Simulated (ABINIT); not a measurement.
## YS: single point with LDA

The system is YS.

```
CELL_PARAMETERS angstrom
0.00000 2.74365 2.74365
2.74365 0.00000 2.74365
2.74365 2.74365 0.00000
ATOMIC_POSITIONS crystal
Y 0.50000 0.50000 0.50000
S 0.00000 0.00000 0.00000
```

* Program: ABINIT 10.8.3 (patched build)
* Task: single point
* Functional: LDA
* Potentials or basis: PseudoDojo NC SR LDA v0.4.1 standard
* Cutoff: 816 eV
* k mesh: 6 × 6 × 6
* Occupations: fermi-dirac, width 0.05 eV
* Spin: no spin polarisation

The band gap on the k mesh is none (metal or under the smearing width) and the valence electrons inside the program's atomic spheres are Y 7.55; S 4.01.

Levels at points of the mesh, in eV from the Fermi level:
```csv
k point,band 5,band 6,band 7,band 8,band 9,band 10,band 11,band 12,band 13
"(0.00, 0.00, 0.00)",-15.11,-3.44,-3.44,-3.44,-0.30,-0.30,-0.30,0.54,0.54
"(0.50, 0.00, 0.00)",-13.79,-7.19,-5.32,-5.32,1.96,2.59,2.67,2.67,5.82
"(0.50, 0.50, 0.00)",-14.48,-5.56,-4.15,-4.15,-2.45,1.78,3.04,3.70,3.73
```

Wall time 12 s on 1 thread of Arm Neoverse V2 (shared host), peak memory 0.07 GiB.
